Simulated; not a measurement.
**Calculated ¹⁷O NMR of the central transition for KPH₂O₄**

Cell: a computed structure from the Materials Project (it need not be an observed phase).

```cif
data_KPH2O4
_symmetry_space_group_name_H-M 'P2_1/c'
_symmetry_Int_Tables_number 14
_cell_length_a 6.2009
_cell_length_b 4.5595
_cell_length_c 14.4859
_cell_angle_alpha 90.000
_cell_angle_beta 92.032
_cell_angle_gamma 90.000
loop_
_atom_site_label
_atom_site_type_symbol
_atom_site_symmetry_multiplicity
_atom_site_Wyckoff_symbol
_atom_site_fract_x
_atom_site_fract_y
_atom_site_fract_z
K K 4 e 0.2330 0.4883 0.3658
H5 H 2 c 0.0000 0.5000 0.0000
H7 H 4 e 0.2607 0.9940 0.1840
H11 H 2 d 0.5000 0.5000 0.0000
P P 4 e 0.2609 0.4627 0.1246
O17 O 4 e 0.3359 0.2988 0.6903
O21 O 4 e 0.0956 0.1673 0.5519
O25 O 4 e 0.1634 0.7948 0.6831
O29 O 4 e 0.4662 0.9221 0.5775
```

One atom of each set is listed.

Computed with an electronic-structure code: DFT, PBE, plane waves and PAW, scalar-relativistic, 420 eV cutoff, Γ-centred 4×5×2 k-points, Fermi–Dirac smearing 0.02 eV.

¹⁷O has I = 5/2 and Q = -25.58 mb (Pyykkö 2018); at 21.1 T its Larmor frequency is ν₀ = 121.8 MHz. Only the quadrupole interaction is simulated: positions count from each site's isotropic chemical shift, and J coupling is left out, as are shift anisotropy and dipolar coupling, which fast spinning averages.

Task: Simulate the second-order pattern (fast magic-angle spinning, Gaussian broadening 0.2 kHz) of site O29 (1 H at 1.20 Å, 1 P at 1.56 Å, angle 119°; also 1 K at 2.75 Å).

Result: The calculation gives C_Q = -5.91 MHz and η = 0.48, so ν_Q = 0.886 MHz and the centre of gravity lies at -15.2 ppm (-1.85 kHz).

```
offset (kHz)  height
      -4.700       0
      -4.576       1
      -4.453       5
      -4.329       8
      -4.206       9
      -4.083       9
      -3.959      10
      -3.836      10
      -3.713      10
      -3.589      13
      -3.466      23
      -3.343      31
      -3.219      34
      -3.096      36
      -2.972      39
      -2.849      42
      -2.726      48
      -2.602      64
      -2.479      95
      -2.356     100
      -2.232      83
      -2.109      75
      -1.986      72
      -1.862      71
      -1.739      73
      -1.615      77
      -1.492      88
      -1.369     100
      -1.245      92
      -1.122      75
      -0.999      66
      -0.875      60
      -0.752      56
      -0.629      52
      -0.505      49
      -0.382      46
      -0.258      38
      -0.135      16
      -0.012       2
       0.112       0
```

Hardware: 1 thread of Arm Neoverse V1 (aarch64; 8 cores open to the job, memory cap 2.5 GiB, no GPU), a shared host with a load of 0.3 a core. Wall time 1.7 min, CPU time 1.7 min, peak memory 0.99 GiB.
